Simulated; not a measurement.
# BiO (R3m): convergence with wavefunction cutoff

Aim: find how far wavefunction cutoff must go before the results for BiO settle, at PBE. This setting moves, with any that are tied to it; all else stays.

Program: an electronic-structure code. These are calculated values, not measurements. Logs are shortened: lines on timing, memory, paths and dates and some standing lists are left out, and cuts for length are marked.

## (1) Starting point

Symmetry: R3m, No. 160, trigonal system. Conventional cell: a = 4.000 Å, b = 4.000 Å, c = 9.367 Å, α = 90.00°, β = 90.00°, γ = 120.00°. Bi (site symmetry 3m) has 4 O at 2.41 to 2.44 Å as nearest neighbours. Around O (site symmetry 3m) lie 4 Bi at 2.41 to 2.44 Å.

The cell comes from a database or a generator and needn't be the stable form of this composition.

## (2) With wavefunction cutoff 400 eV

input.yaml reads:

```yaml
crystal:
  lattice:
    - [1.9998985427, 1.154641962, 3.1223286876]
    - [-1.9998985427, 1.154641962, 3.1223286876]
    - [0.0, -2.309283924, 3.1223286876]
  atoms:
    - { symbol: Bi, position: [0.007272, 0.007272, 0.007272] }
    - { symbol: O, position: [0.267728, 0.267728, 0.267728] }
hamiltonian:
  xc: pbe
  pseudopotentials: { kind: nc }
kpoints:
  mp_grid: { grid: [7, 7, 7] }
scf:
  occupations: { method: fermi_dirac, width: 0.1 }
output:
  forces: true
  stress: true
  eigenvalues: true
basis:
  ecutwfc: "400 eV"
```

Potentials or basis: NC.

Launch:

```console
$ dft run input.yaml --threads 2 --pin off --max-ram 5632MiB --backend cpu --events-out ev --progress --plain --runs-dir out
```

Run time: 2.5 s. Hardware: 2 threads of Arm Neoverse V2, shared host; peak memory 0.24 GiB.

Results:

* Free energy: -2990.3141 eV
* Pressure: -1.2 GPa
* Largest force: 0.014 eV/Å
* Band gap on the k mesh: none (metal or under the smearing width)

## (3) With wavefunction cutoff 500 eV

input.yaml, as its differences from that of step 2:

```diff
@@ -20,2 +20,2 @@
 basis:
-  ecutwfc: "400 eV"
+  ecutwfc: "500 eV"
```

Potentials or basis: NC.

Launch:

```console
$ dft run input.yaml --threads 2 --pin off --max-ram 5632MiB --backend cpu --events-out ev --progress --plain --runs-dir out
```

It took 2.6 s on 2 threads of Arm Neoverse V2, shared host; peak memory 0.27 GiB.

What came out:

* Free energy: -3010.2225 eV
* Pressure: 3.9 GPa
* Largest force: 0.020 eV/Å
* Band gap on the k mesh: none (metal or under the smearing width)

## (4) With wavefunction cutoff 600 eV

input.yaml, as its differences from that of step 3:

```diff
@@ -20,2 +20,2 @@
 basis:
-  ecutwfc: "500 eV"
+  ecutwfc: "600 eV"
```

Launch:

```console
$ dft run input.yaml --threads 2 --pin off --max-ram 5632MiB --backend cpu --events-out ev --progress --plain --runs-dir out
```

Wall time 3.6 s (2 threads of Arm Neoverse V2, shared host); peak memory 0.28 GiB.

What came out:

| Property | Result |
| --- | --- |
| Free energy | -3017.5949 eV |
| Pressure | 1.0 GPa |
| Largest force | 0.025 eV/Å |
| Band gap on the k mesh | none (metal or under the smearing width) |

## (5) With wavefunction cutoff 700 eV

input.yaml, as its differences from that of step 4:

```diff
@@ -20,2 +20,2 @@
 basis:
-  ecutwfc: "600 eV"
+  ecutwfc: "700 eV"
```

Launch:

```console
$ dft run input.yaml --threads 2 --pin off --max-ram 5632MiB --backend cpu --events-out ev --progress --plain --runs-dir out
```

It took 4.5 s on 2 threads of Arm Neoverse V2, shared host; peak memory 0.31 GiB.

What came out:

* Free energy: -3020.5400 eV
* Pressure: 0.7 GPa
* Band gap on the k mesh: none (metal or under the smearing width)

## (6) With wavefunction cutoff 850 eV

input.yaml, as its differences from that of step 5:

```diff
@@ -20,2 +20,2 @@
 basis:
-  ecutwfc: "700 eV"
+  ecutwfc: "850 eV"
```

Potentials or basis: NC.

Launch:

```console
$ dft run input.yaml --threads 2 --pin off --max-ram 5632MiB --backend cpu --events-out ev --progress --plain --runs-dir out
```

Wall time 5.5 s (2 threads of Arm Neoverse V2, shared host); peak memory 0.34 GiB.

It converged, with:

```
Free energy            : -3022.0912 eV
Pressure               : 0.6 GPa
Band gap on the k mesh : none (metal or under the smearing width)
```

## (7) With wavefunction cutoff 1000 eV

input.yaml, as its differences from that of step 6:

```diff
@@ -20,2 +20,2 @@
 basis:
-  ecutwfc: "850 eV"
+  ecutwfc: "1000 eV"
```

Launch:

```console
$ dft run input.yaml --threads 2 --pin off --max-ram 5632MiB --backend cpu --events-out ev --progress --plain --runs-dir out
```

Wall time 5.6 s (2 threads of Arm Neoverse V2, shared host); peak memory 0.38 GiB.

Results (log left out):

```yaml
Free_energy: -3022.4514 eV
Pressure: 0.5 GPa
Largest_force: 0.004 eV/Å
Band_gap_on_the_k_mesh: none (metal or under the smearing width)
```

## (8) With wavefunction cutoff 1200 eV

input.yaml, as its differences from that of step 7:

```diff
@@ -20,2 +20,2 @@
 basis:
-  ecutwfc: "1000 eV"
+  ecutwfc: "1200 eV"
```

Launch:

```console
$ dft run input.yaml --threads 2 --pin off --max-ram 5632MiB --backend cpu --events-out ev --progress --plain --runs-dir out
```

Wall time 7.3 s (2 threads of Arm Neoverse V2, shared host); peak memory 0.36 GiB.

The run converged. Its results:

```
Free energy            : -3022.5090 eV
Pressure               : 0.5 GPa
Largest force          : 0.004 eV/Å
Band gap on the k mesh : none (metal or under the smearing width)
```

## (9) With wavefunction cutoff 1400 eV

input.yaml, as its differences from that of step 8:

```diff
@@ -20,2 +20,2 @@
 basis:
-  ecutwfc: "1200 eV"
+  ecutwfc: "1400 eV"
```

Potentials or basis: NC.

Launch:

```console
$ dft run input.yaml --threads 2 --pin off --max-ram 5632MiB --backend cpu --events-out ev --progress --plain --runs-dir out
```

Run time: 8.3 s. Hardware: 2 threads of Arm Neoverse V2, shared host; peak memory 0.4 GiB.

It converged, with:

| Quantity | Value |
| --- | --- |
| Free energy | -3022.5099 eV |
| Pressure | 0.5 GPa |
| Largest force | 0.004 eV/Å |
| Band gap on the k mesh | none (metal or under the smearing width) |

## (10) With wavefunction cutoff 1700 eV

input.yaml, as its differences from that of step 9:

```diff
@@ -20,2 +20,2 @@
 basis:
-  ecutwfc: "1400 eV"
+  ecutwfc: "1700 eV"
```

Potentials or basis: NC.

Launch:

```console
$ dft run input.yaml --threads 2 --pin off --max-ram 5632MiB --backend cpu --events-out ev --progress --plain --runs-dir out
```

Output:

```text
Warning: RAYON_NUM_THREADS=2 ignored (pool sized by the plan → 2); use --threads N
Engine: dft, aarch64-unknown-linux-gnu
Pseudopotentials: kind: nc
Pseudopotential: Bi, nc, valence charge 15, recommended cutoff 897.975746 eV (normal), Bi.nc.paw
Pseudopotential: O, nc, valence charge 6, recommended cutoff 1240 eV (normal), O.nc.paw
Functional definition: PBE
  parameter kappa = 0.804
  parameter beta = 0.06672455060314922
  exchange = pbe_x(kappa = kappa, mu = beta*pi^2/3)
  correlation = pbe_c(beta = beta)
Crystal: 2 atoms, lattice volume = 43.260 Å³
Basis set: ecut = 1700 eV, 6885 PW (Γ), exchange–correlation on 108×108×108 points (8 copies of the dense FFT grid, shifted against one another)
Bands: 15, of which v1, the nominal top of the filled ones, is band 11 counted from 1 (10 counted from 0)
Symmetry: 6 space group operations
Space group: R3m (ITA 160), of the structure as read, at distance tolerance 3.5e-5 Å
k-points: 44 of 343 (time reversal used)
Non-local potential: Bi, projectors of the file, l = 0: 3, l = 1: 3, l = 2: 2, l = 3: 1
Non-local potential: O, projectors of the file, l = 0: 2, l = 1: 2, l = 2: 1
Initial density: superposition of atomic densities (chi_scale 0.1, normalization cell, long waves kept (reshape's long-wave potential 0.00 eV rms))
Initial wavefunctions: pseudopotential atomic-orbital guess
Functional: x = pbe(κ = 0.804, μ = 0.2195149727645171), c = pbe(β = 0.06672455060314922)
SCF iter   1: F=—  HF=-3022.608049 eV  |F-HF|=—  |Δ(HF+E_count)|=         —  Δρ=3.46e-2  dr2=3.43e-1  ethr=3.10e-3  ⟨swp⟩=12.5  Hψ=6370  notcnv=0
preconditioner: auto → Kerker (q_TF=auto, 2.419 Å⁻¹)  [metal: Δε(μ)=0.046 eV  Ē_g=20.529 eV  σ=0.100 eV  W_gap=0.11  n_scr=14 (ndim 8)  ℏωp=25.9 eV  f_vac=0.004  D(μ)=1.65/eV (n_scr^D=14)]
SCF iter   2: F=—  HF=-3022.534698 eV  |F-HF|=—  |Δ(HF+E_count)|=   7.34e-2  Δρ=1.69e-2  dr2=1.28e-1  ethr=1.63e-3  ⟨swp⟩=4.8  Hψ=1761  notcnv=0
SCF iter   3: F=—  HF=-3022.512640 eV  |F-HF|=—  |Δ(HF+E_count)|=   2.21e-2  Δρ=8.61e-3  dr2=2.48e-2  ethr=6.12e-4  ⟨swp⟩=4.5  Hψ=1955  notcnv=0
SCF iter   4: F=—  HF=-3022.509491 eV  |F-HF|=—  |Δ(HF+E_count)|=   3.15e-3  Δρ=1.90e-3  dr2=2.78e-3  ethr=1.18e-4  ⟨swp⟩=4.5  Hψ=1655  notcnv=0
SCF iter   5: F=—  HF=-3022.510037 eV  |F-HF|=—  |Δ(HF+E_count)|=   5.46e-4  Δρ=6.42e-4  dr2=2.68e-4  ethr=1.32e-5  ⟨swp⟩=3.9  Hψ=1537  notcnv=0
SCF iter   6: F=—  HF=-3022.510397 eV  |F-HF|=—  |Δ(HF+E_count)|=   3.60e-4  Δρ=1.69e-4  dr2=1.68e-5  ethr=1.28e-6  ⟨swp⟩=4.1  Hψ=1607  notcnv=0
SCF iter   7: F=—  HF=-3022.510400 eV  |F-HF|=—  |Δ(HF+E_count)|=   2.80e-6  Δρ=5.81e-5  dr2=1.27e-6  ethr=7.98e-8  ⟨swp⟩=4.0  Hψ=1658  notcnv=0
SCF iter   8: F=—  HF=-3022.510400 eV  |F-HF|=—  |Δ(HF+E_count)|=   6.09e-7  Δρ=2.54e-5  dr2=1.87e-7  ethr=6.04e-9  ⟨swp⟩=4.1  Hψ=1812  notcnv=0
SCF iter   9: F=-3022.510400 eV  HF=-3022.510400 eV  |F-HF|=2.18e-8  |Δ(HF+E_count)|=   2.89e-9  Δρ=1.03e-5  dr2=2.93e-8  ethr=4.76e-10  ⟨swp⟩=14.9  Hψ=5768  notcnv=0
SCF 1 converged in 9 iterations: F = -3022.510400 eV  dr2 = 2.93e-8
SCF converged after 9 iterations
Free energy (F): -3022.510400 eV
Harris-Foulkes:  -3022.510400 eV  (|F-HF|=2.18e-8)
Internal energy: -3022.455533 eV  (E = F + TS)
E sigma→0 (E₀):  -3022.482967 eV
Entropy (-TS):   -0.054867 eV (-27.433 meV/atom)
Fermi energy:    10.053730 eV
--- Per-component energies (eV) ---
  E_band       = -115.835846
  E_kinetic    = 1427.596799
  E_local      = -1730.469643  (includes V_loc(G=0)·N_el)
  E_nonlocal   = -538.278567
  E_hartree    = 603.535416
  E_xc         = -1051.455801
  E_vxc        = -481.759357  (∫ρ·V_xc dr)
  E_ewald      = -1733.383738
  E_smearing   = -0.054867  (= −TS)
  E_closure    = -0.000000  (closes the sum)
  Σ components = -3022.510400   (vs F -3022.510400, Δ=0.00e0)
--- Forces (eV/Å), atoms counted from 1 ---
  atom   1  Bi     0.00000000     0.00000000    -0.00439597
  atom   2  O     -0.00000000    -0.00000000     0.00439540
  max |Σ_I F_I| component: 5.66e-7 eV/Å
--- Stress (GPa, compression-positive) ---
        0.545568       0.000000      -0.000000
        0.000000       0.545568      -0.000000
       -0.000000       0.000000       0.266707
  P = ⅓ Tr σ = 0.4526 GPa (4.526 kbar)
--- Band table (eV; the first three rows and the last of 44) ---
  k-point 0: bands = ["-13.8001", "-13.8001", "-13.7809", "-13.7624", "-13.7624", "-9.5519", "-0.2646", "5.7261", "5.7261", "5.9809", "12.1945", "12.1945", "12.4974", "15.4396", "20.0048"]
  k-point 1: bands = ["-13.8113", "-13.7952", "-13.7774", "-13.7623", "-13.7604", "-9.4352", "-0.4624", "5.6183", "5.7483", "5.8832", "11.2093", "12.3687", "12.5294", "16.7468", "19.3905"]
  k-point 2: bands = ["-13.8383", "-13.7898", "-13.7772", "-13.7563", "-13.7459", "-9.1526", "-0.9310", "5.3943", "5.6386", "5.6950", "10.3786", "12.5928", "12.6964", "17.0160", "18.9982"]
  k-point 43: bands = ["-13.8678", "-13.7879", "-13.7833", "-13.7375", "-13.7346", "-8.7753", "-1.0620", "4.1878", "5.0845", "6.1535", "10.4677", "11.6562", "12.5656", "17.2213", "18.8908"]
```

Wall time 11 s (2 threads of Arm Neoverse V2, shared host); peak memory 0.46 GiB.

What came out:

- Free energy: -3022.5104 eV
- Pressure: 0.5 GPa
- Largest force: 0.004 eV/Å
- Band gap on the k mesh: none (metal or under the smearing width)

## (11) The series at a glance

| wavefunction cutoff | energy less the tightest run, at zero smearing (meV/atom) | pressure (GPa) | largest force (eV/Å) | SCF cycles | CPU time (s) | peak memory (GiB) |
| --- | --- | --- | --- | --- | --- | --- |
| 400 eV | 16095.08 | -1.20 | 0.014 | 11 | 4.9 | 0.24 |
| 500 eV | 6142.36 | 3.87 | 0.020 | 9 | 5 | 0.27 |
| 600 eV | 2457.01 | 0.97 | 0.025 | 11 | 6.9 | 0.28 |
| 700 eV | 984.79 | 0.74 | 0.000 | 9 | 8.9 | 0.31 |
| 850 eV | 209.52 | 0.56 | 0.002 | 9 | 11 | 0.34 |
| 1000 eV | 29.51 | 0.46 | 0.004 | 9 | 11 | 0.38 |
| 1200 eV | 0.71 | 0.45 | 0.004 | 9 | 14 | 0.36 |
| 1400 eV | 0.25 | 0.45 | 0.004 | 8 | 16 | 0.4 |
| 1700 eV | 0.00 | 0.45 | 0.004 | 9 | 21 | 0.46 |

Against the tightest run, the energy stays within 1 meV/atom from 1200 eV on; the pressure stays within 0.1 GPa from 1000 eV on; the largest force stays within 0.005 eV/Å from 700 eV on. The tightest run that finished is the yardstick and may itself not be fully converged.

Caveats: spin-orbit coupling is left out, which moves the levels of the heavy elements; an odd number of electrons without spin polarisation forces a metal; a magnetic or distorted state may lie lower.
